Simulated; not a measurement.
Crystal: NbB2.

```
CELL_PARAMETERS angstrom
3.08600 0.00000 0.00000
-1.54300 2.67255 0.00000
0.00000 0.00000 3.30600
ATOMIC_POSITIONS crystal
Nb 0.00000 0.00000 0.00000
B 0.66667 0.33333 0.50000
B 0.33333 0.66667 0.50000
```

Base run:

```yaml
Program: an electronic-structure code
Functional: r2SCAN
Potentials_or_basis: built-in PAW
Cutoff: "500 eV (not typed: the program's choice for these potentials)"
k_mesh: 10 × 10 × 8
Occupations: fermi-dirac, width 0.05 eV
Spin: no spin polarisation
```

Its results: band gap on the k mesh none (metal or under the smearing width); pressure 4.8 GPa.

Task: The run is repeated on the same cell with these changes: hubbard terms from none to Nb d U = 8 eV; hubbard projectors from none to ortho-atomic (the default). What comes out?

Result: Band gap on the k mesh none (metal or under the smearing width); pressure 8.1 GPa.

Caveats: the PAW data sets come from PBE, with cores solved anew for the run's functional, which leaves a small shift of forces and pressure; U without spin polarisation on a metal has little footing (some runs); the U is typed as a test and isn't derived for this compound (some runs).

Wall times with 3 atoms in the input: r2SCAN band structure, 4.2 s; r2SCAN+U band structure, 5 s. They ran on 2 threads of Arm Neoverse V1. Each time covers all that its run computed. The hosts were shared with other jobs. The program was a development build.
